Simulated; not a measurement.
**Zn under changes of volume**

One of the cells (15.451 Å³/atom); the others are scaled copies at fixed shape and fractional positions:

```
Zn
1.0
    -1.56904    1.56904    1.56904
     1.56904   -1.56904    1.56904
     1.56904    1.56904   -1.56904
Zn
1
Direct
  0.00000 0.00000 0.00000
```

This isn't the form of Zn at room conditions, which is hcp.

| Quantity | Value |
| --- | --- |
| Program | unnamed code |
| Functional | r2SCAN |
| Potentials or basis | all-electron LAPW, scalar-relativistic |
| Cutoff | 253 eV (chosen from the basis error) |
| Basis error allowed | 0.001 eV/atom |
| k mesh | 12 × 12 × 12 |
| Occupations | fermi-dirac, width 0.05 eV |
| Spin | no spin polarisation |

```tsv
volume (Å³/atom)	energy over the lowest point (meV/atom)	pressure (GPa)
14.524	0.00	-0.9
14.833	3.35	-2.5
15.142	9.71	-3.9
15.451	?	?
15.760	29.32	-6.0
16.069	41.75	-6.9
16.378	55.63	-7.6
```

Q: What does the run at 15.451 Å³/atom give?

A: Energy over the lowest point 18.53 meV/atom; pressure -5.1 GPa.

Worked out: A Birch-Murnaghan fit of order 3 (a polynomial in V^(-2/3)) to the other rows has its minimum at 14.38 Å³/atom, just outside them, with B0 = V·E''(V) = 92 GPa and B' = 7.1. It gives 18.48 meV/atom at 15.451 Å³/atom, against the run's 18.53, and -dE/dV = -5.1 GPa, against -5.1.

Energies are extrapolated to zero smearing.

Timing: 7 timed runs behind this (r2SCAN single point) took 5 to 5.5 s of wall time each (median 5.3 s), on one thread of Arm Neoverse V1. Launch command: `dft run input.yaml --threads 1 --pin off --max-ram 3072MiB --backend cpu --events-out ev --progress --plain --runs-dir out`. The hosts were shared with other jobs. The program was a development build.
